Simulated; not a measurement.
# RbCl: spectra, masses and deformation potentials

Aim: levels on a fine mesh, and what follows from them: optical spectra of independent particles, band edges or the Fermi surface. Runs: reference run (LAPW); unstrained (LAPW); under -2 GPa (LAPW); under 2 GPa (LAPW); under 4 GPa (LAPW); under 7 GPa (LAPW); under 10 GPa (LAPW); under 15 GPa (LAPW). Companion runs by PAW are cited.

Program: an electronic-structure code. These are calculated values, not measurements.

## 1. Starting point

Symmetry: Fm-3m, No. 225, cubic system. The conventional cell has a = 6.548 Å, b = 6.548 Å, c = 6.548 Å, α = 90.00°, β = 90.00°, γ = 90.00°. Rb (site symmetry m-3m) is surrounded by 6 Cl at 3.27 Å. Cl (site symmetry m-3m) has 6 Rb at 3.27 Å as nearest neighbours.

As a file:

```xyz
2
Lattice="3.2740 3.2740 0.0000 -3.2740 3.2740 0.0000 0.0000 3.2740 3.2740" Properties=species:S:1:pos:R:3 pbc="T T T"
Rb    0.0000    0.0000    0.0000
Cl    0.0000    3.2740    0.0000
```

Cartesian axes are those of the input's lattice vectors. The structure goes back to a database entry.

## 2. Reference run, fine mesh, LAPW

Contents of input.yaml:

```yaml
crystal:
  lattice:
    - [3.274, 3.274, 0.0]
    - [-3.274, 3.274, 0.0]
    - [0.0, 3.274, 3.274]
  atoms:
    - { symbol: Rb, position: [0.0, 0.0, 0.0] }
    - { symbol: Cl, position: [0.5, 0.5, 0.0] }
kpoints:
  mp_grid: { grid: [6, 6, 6] }
scf:
  occupations: { method: fixed }
hamiltonian:
  xc: pbesol
  pseudopotentials: { kind: all_electron, lapw: { basis_error: 0.001 } }
magnetization:
  noncollinear: true
  spin_orbit: true
output:
  forces: true
  stress: true
  eigenvalues: true
  eigenstates:
    nscf_kmesh: { grid: [10, 10, 10] }
    de_dk: true
    e_range: [-9, 14.89094351527]
checkpoint:
  write: ck
  write_wavefunctions: false
```

Run with:

```sh
$ dft run input.yaml --threads 1 --pin off --max-ram 3072MiB --backend cpu --events-out ev --progress --plain --runs-dir out
```

Output, cut to the lines that bear on the results:

```text
LAPW: plane waves up to 5.852 Å⁻¹, error target 1.0e-3 eV per atom; Dirac's equation on spinors; Cl in spheres of 1.612 Å, 13 of its electrons in bands; Rb in spheres of 1.662 Å, 25 of its electrons in bands (how accurate: hamiltonian.pseudopotentials.lapw.basis_error, Limitations)
[...]
Pseudopotentials: kind: all_electron
Pseudopotential: Rb, LAPW, valence charge 25, lapw/all_electron/dirac/gaussian/Rb, Dirac's equation, gaussian nucleus
Pseudopotential: Cl, LAPW, valence charge 13, lapw/all_electron/dirac/gaussian/Cl, Dirac's equation, gaussian nucleus
Functional definition: PBEsol
[...]
davidson cushion auto → on  (no smearing: the cushion is to keep the highest requested band from converging to the state above it; pin scf.eigensolver.cushion to override)
non-collinear run that drives no moment, with spin-orbit: no starting moment large enough to seed its density (crystal.atoms[].spin), no starting occupations that ask for one, no magnetisation constraint and no magnetic field, so the semilocal B_xc is pinned to zero
Crystal: 2 atoms, lattice volume = 70.189 Å³
Basis set: ecut = 130.46180830517412 eV, 259 PW (Γ), exchange–correlation at level 2
Bands: 46, of which v1, the nominal top of the filled ones, is band 38 counted from 1 (37 counted from 0)
Symmetry: 48 space group operations + 48 with time reversal
Magnetic group: BNS 225.117 (UNI 1619), of the structure as read, at distance tolerance 4.1e-5 Å
k-points: 16 of 216
[...]
SCF iter   1: F=—  HF=-93622.859212 eV  |F-HF|=—  |Δ(HF+E_count)|=         —  Δρ=1.65e-2  dr2=4.85e-1  dr2_m=0.00e0 (ungated)  ethr=1.28e-3  |M|=0.00e0 ∫|m|=0.00e0 μB  β_m=0.30  ⟨swp⟩=2.4  Hψ=4412  notcnv=0
[...]
SCF iter   9: F=-93622.543779 eV  HF=-93622.543779 eV  |F-HF|=1.46e-11  |Δ(HF+E_count)|=   1.88e-9  Δρ=2.82e-8  dr2=7.98e-13  dr2_m=0.00e0 (ungated)  ethr=8.52e-12 (applied; sched 1.00e-12)  |M|=0.00e0 ∫|m|=0.00e0 μB  ⟨swp⟩=4.0  Hψ=2660  notcnv=0
[...]
NSCF: frozen V_eff on 47 k-points
SCF converged after 9 iterations
Magnetization: |M| = 0.0000 μB,  M = (+0.0000, +0.0000, +0.0000) μB
Absolute magnetization: 0.0000 μB (∫|m|)
  site 0: m = (+0.0000, +0.0000, +0.0000) μB, |m| = 0.0000 μB  (R = 1.66 Å)
  site 1: m = (+0.0000, +0.0000, +0.0000) μB, |m| = 0.0000 μB  (R = 1.61 Å)
Free energy (F): -93622.543779 eV
[...]
E sigma→0 (E₀):  -93622.543779 eV
Fermi energy:    2.047246 eV
[...]
--- Forces (eV/Å), atoms counted from 1 ---
  atom   1  Rb     0.00000000     0.00000000    -0.00000000
  atom   2  Cl     0.00000000     0.00000000     0.00000000
[...]
--- Stress (GPa, compression-positive) ---
       -0.037881       0.000000      -0.000000
        0.000000      -0.037881       0.000000
       -0.000000       0.000000      -0.037881
  P = ⅓ Tr σ = -0.0379 GPa (-0.379 kbar)
--- Band table (eV; the first three rows and the last of 16) ---
[...]
--- Fermi surface from the table of eigenstates not read: on its mesh, or on one of the eight of every second point, the electrons fill whole bands (an insulator's do; a metal wants a denser output.eigenstates.nscf_kmesh) ---
```

Run time: 54 s. Hardware: 1 thread of Arm Neoverse V2, shared host; peak memory 0.35 GiB.

On the fine mesh the gap is 4.846 eV and the least direct gap 4.846 eV.

## 3. Reference run, band extrema, LAPW

Contents of input.yaml:

```yaml
crystal:
  lattice:
    - [3.274, 3.274, 0.0]
    - [-3.274, 3.274, 0.0]
    - [0.0, 3.274, 3.274]
  atoms:
    - { symbol: Rb, position: [0.0, 0.0, 0.0] }
    - { symbol: Cl, position: [0.5, 0.5, 0.0] }
kpoints:
  mp_grid: { grid: [6, 6, 6] }
scf:
  occupations: { method: fixed }
hamiltonian:
  xc: pbesol
  pseudopotentials: { kind: all_electron, lapw: { basis_error: 0.001 } }
magnetization:
  noncollinear: true
  spin_orbit: true
output:
  eigenstates:
    kpoints:
      - [0.0, 0.0, 0.0]
      - [0.002605366, -0.002605366, 0.0]
      - [0.005210733, -0.005210733, 0.0]
      - [0.010421466, -0.010421466, 0.0]
      - [0.002605366, 0.002605366, 0.002605366]
      - [0.005210733, 0.005210733, 0.005210733]
      - [0.010421466, 0.010421466, 0.010421466]
      - [0.0, 0.0, 0.002605366]
      - [0.0, 0.0, 0.005210733]
      - [0.0, 0.0, 0.010421466]
      - [0.003684545, 0.0, 0.001842272]
      - [0.007369089, 0.0, 0.003684545]
      - [0.014738178, 0.0, 0.007369089]
      - [0.003008418, 0.0, 0.003008418]
      - [0.006016836, 0.0, 0.006016836]
      - [0.012033672, 0.0, 0.012033672]
      - [0.002127273, 0.0, -0.001063636]
      - [0.004254546, 0.0, -0.002127273]
      - [0.008509091, 0.0, -0.004254546]
      - [0.0, 0.0, 0.0]
      - [0.002605366, -0.002605366, 0.0]
      - [0.005210733, -0.005210733, 0.0]
      - [0.010421466, -0.010421466, 0.0]
      - [0.002605366, 0.002605366, 0.002605366]
      - [0.005210733, 0.005210733, 0.005210733]
      - [0.010421466, 0.010421466, 0.010421466]
      - [0.0, 0.0, 0.002605366]
      - [0.0, 0.0, 0.005210733]
      - [0.0, 0.0, 0.010421466]
      - [0.003684545, 0.0, 0.001842272]
      - [0.007369089, 0.0, 0.003684545]
      - [0.014738178, 0.0, 0.007369089]
      - [0.003008418, 0.0, 0.003008418]
      - [0.006016836, 0.0, 0.006016836]
      - [0.012033672, 0.0, 0.012033672]
      - [0.002127273, 0.0, -0.001063636]
      - [0.004254546, 0.0, -0.002127273]
      - [0.008509091, 0.0, -0.004254546]
    de_dk: true
    e_range: [-3, 7.846389963299]
checkpoint:
  read: ck
  post_process_only: true
```

Run with:

```sh
$ dft run input.yaml --threads 1 --pin off --max-ram 3072MiB --backend cpu --events-out ev --progress --plain --runs-dir out
```

Output, cut to the lines that bear on the results:

```text
LAPW: plane waves up to 5.852 Å⁻¹, error target 1.0e-3 eV per atom; Dirac's equation on spinors; Cl in spheres of 1.612 Å, 13 of its electrons in bands; Rb in spheres of 1.662 Å, 25 of its electrons in bands (how accurate: hamiltonian.pseudopotentials.lapw.basis_error, Limitations)
[...]
[... 4 set-up lines as earlier in the session ...]
[...]
non-collinear run that drives no moment, with spin-orbit: no starting moment large enough to seed its density (crystal.atoms[].spin), no starting occupations that ask for one, no magnetisation constraint and no magnetic field, so the semilocal B_xc is pinned to zero
[...]
NSCF: frozen V_eff on 16 k-points
SCF 1: post-processed at a frozen density
NSCF: frozen V_eff on 38 k-points
post-processed at a frozen density (a non-self-consistent diagonalisation pass)
Frozen density: held to its close (this run's Kohn–Sham map moves it by 1.000 times the closing residual that it is held to, a close tighter than 2.5e-8 e/Å³ being held as that figure; up to 4 times is held)
Magnetization: |M| = 0.0000 μB,  M = (+0.0000, +0.0000, +0.0000) μB
Absolute magnetization: 0.0000 μB (∫|m|)
  site 0: m = (+0.0000, +0.0000, +0.0000) μB, |m| = 0.0000 μB  (R = 1.66 Å)
  site 1: m = (+0.0000, +0.0000, +0.0000) μB, |m| = 0.0000 μB  (R = 1.61 Å)
Free energy (F): -93622.543779 eV
[...]
E sigma→0 (E₀):  -93622.543779 eV
Fermi energy:    2.047246 eV
[...]
--- Band table (eV; the first three rows and the last of 16) ---
[...]
```

It took 26 s on 1 thread of Arm Neoverse V2, shared host; peak memory 0.33 GiB.

Band extrema and masses (electron masses, negative for holes; branches count from the edge):

```csv
side,k,valleys,level (eV),direction,branch,mass
conduction,Γ,1,4.846,100,1,0.416
conduction,Γ,1,4.846,010,1,0.416
conduction,Γ,1,4.846,001,1,0.416
conduction,Γ,1,4.846,110,1,0.416
conduction,Γ,1,4.846,111,1,0.416
valence,Γ,1,0.000,100,1,-7.911
valence,Γ,1,0.000,100,2,-0.883
valence,Γ,1,-0.137,100,3,-1.709
valence,Γ,1,0.000,010,1,-7.911
valence,Γ,1,0.000,010,2,-0.883
valence,Γ,1,-0.137,010,3,-1.709
valence,Γ,1,0.000,001,1,-7.911
valence,Γ,1,0.000,001,2,-0.883
valence,Γ,1,-0.137,001,3,-1.709
valence,Γ,1,0.000,110,1,-3.389
valence,Γ,1,0.000,110,2,-1.038
valence,Γ,1,-0.137,110,3,-1.710
valence,Γ,1,0.000,111,1,-2.666
valence,Γ,1,0.000,111,2,-1.131
valence,Γ,1,-0.137,111,3,-1.710
```

## 4. Unstrained, LAPW

Contents of input.yaml:

```yaml
crystal:
  lattice:
    - [3.274, 3.274, 0.0]
    - [-3.274, 3.274, 0.0]
    - [0.0, 3.274, 3.274]
  atoms:
    - { symbol: Rb, position: [0.0, 0.0, 0.0] }
    - { symbol: Cl, position: [0.5, 0.5, 0.0] }
kpoints:
  mp_grid: { grid: [6, 6, 6] }
scf:
  occupations: { method: fixed }
  convergence: { dr2_threshold: 1.0e-10 }
hamiltonian:
  xc: pbesol
  pseudopotentials: { kind: all_electron, lapw: { basis_error: 0.0005 } }
magnetization:
  noncollinear: true
  spin_orbit: true
output:
  forces: true
  stress: true
  eigenstates:
    kpoints:
      - [0.0, 0.0, 0.0]
      - [-0.5, -0.5, -0.5]
      - [-0.5, 0.5, 0.0]
      - [0.0, 0.0, -0.5]
      - [0.0, -0.5, -0.5]
      - [0.0, 0.5, 0.0]
      - [-0.5, 0.0, 0.0]
      - [-0.5, 0.0, -0.5]
  eigenvalues: true
```

Run with:

```sh
$ dft run input.yaml --threads 1 --pin off --max-ram 3072MiB --backend cpu --events-out ev --progress --plain --runs-dir out
```

Output, cut to the lines that bear on the results:

```text
LAPW: plane waves up to 6.085 Å⁻¹, error target 5.0e-4 eV per atom; Dirac's equation on spinors; Cl in spheres of 1.613 Å, 15 of its electrons in bands; Rb in spheres of 1.661 Å, 25 of its electrons in bands (how accurate: hamiltonian.pseudopotentials.lapw.basis_error, Limitations)
[...]
[... 2 set-up lines as earlier in the session ...]
Pseudopotential: Cl, LAPW, valence charge 15, lapw/all_electron/dirac/gaussian/Cl, Dirac's equation, gaussian nucleus
[... 1 set-up line as earlier in the session ...]
[...]
davidson cushion auto → on  (no smearing: the cushion is to keep the highest requested band from converging to the state above it; pin scf.eigensolver.cushion to override)
[...]
NSCF: frozen V_eff on 8 k-points
SCF converged after 9 iterations
Magnetization: |M| = 0.0000 μB,  M = (+0.0000, +0.0000, +0.0000) μB
Absolute magnetization: 0.0000 μB (∫|m|)
  site 0: m = (+0.0000, +0.0000, +0.0000) μB, |m| = 0.0000 μB  (R = 1.66 Å)
  site 1: m = (+0.0000, +0.0000, +0.0000) μB, |m| = 0.0000 μB  (R = 1.61 Å)
Free energy (F): -93622.544033 eV
[...]
E sigma→0 (E₀):  -93622.544033 eV
Fermi energy:    2.047243 eV
[...]
--- Forces (eV/Å), atoms counted from 1 ---
  atom   1  Rb     0.00000000    -0.00000000     0.00000000
  atom   2  Cl     0.00000000    -0.00000000    -0.00000000
[...]
--- Stress (GPa, compression-positive) ---
       -0.038094       0.000000      -0.000000
        0.000000      -0.038094      -0.000000
       -0.000000      -0.000000      -0.038094
  P = ⅓ Tr σ = -0.0381 GPa (-0.381 kbar)
--- Band table (eV; the first three rows and the last of 16) ---
[...]
```

It took 37 s on 1 thread of Arm Neoverse V2, shared host; peak memory 0.34 GiB.

Gap on the 6×6×6 mesh: 4.8464 eV.

## 5. Under -2 GPa, LAPW

input.yaml, as its differences from that of step 4:

```diff
@@ -2,5 +2,5 @@
   lattice:
-    - [3.274, 3.274, 0.0]
-    - [-3.274, 3.274, 0.0]
-    - [0.0, 3.274, 3.274]
+    - [3.49651755124, 3.49651755124, 0.0]
+    - [-3.49651755124, 3.49651755124, 0.0]
+    - [0.0, 3.49651755124, 3.49651755124]
   atoms:
```

Run with:

```sh
$ dft run input.yaml --threads 1 --pin off --max-ram 3072MiB --backend cpu --events-out ev --progress --plain --runs-dir out
```

Output, cut to the lines that bear on the results:

```text
LAPW: plane waves up to 5.720 Å⁻¹, error target 5.0e-4 eV per atom; Dirac's equation on spinors; Cl in spheres of 1.734 Å, 13 of its electrons in bands; Rb in spheres of 1.763 Å, 25 of its electrons in bands (how accurate: hamiltonian.pseudopotentials.lapw.basis_error, Limitations)
[...]
[... 4 set-up lines as earlier in the session ...]
[...]
davidson cushion auto → on  (no smearing: the cushion is to keep the highest requested band from converging to the state above it; pin scf.eigensolver.cushion to override)
[...]
NSCF: frozen V_eff on 8 k-points
SCF converged after 9 iterations
Magnetization: |M| = 0.0000 μB,  M = (+0.0000, +0.0000, +0.0000) μB
Absolute magnetization: 0.0000 μB (∫|m|)
  site 0: m = (+0.0000, +0.0000, +0.0000) μB, |m| = 0.0000 μB  (R = 1.76 Å)
  site 1: m = (+0.0000, +0.0000, +0.0000) μB, |m| = 0.0000 μB  (R = 1.73 Å)
Free energy (F): -93622.426990 eV
[...]
E sigma→0 (E₀):  -93622.426990 eV
Fermi energy:    0.720782 eV
[...]
--- Forces (eV/Å), atoms counted from 1 ---
  atom   1  Rb     0.00000000     0.00000000    -0.00000000
  atom   2  Cl     0.00000000     0.00000000    -0.00000000
[...]
--- Stress (GPa, compression-positive) ---
       -1.978612      -0.000000       0.000000
       -0.000000      -1.978612       0.000000
        0.000000       0.000000      -1.978612
  P = ⅓ Tr σ = -1.9786 GPa (-19.786 kbar)
--- Band table (eV; the first three rows and the last of 16) ---
[...]
```

Wall time 36 s (1 thread of Arm Neoverse V2, shared host); peak memory 0.35 GiB.

Gap on the 6×6×6 mesh: 4.3314 eV.

[end of part 1 of 2]
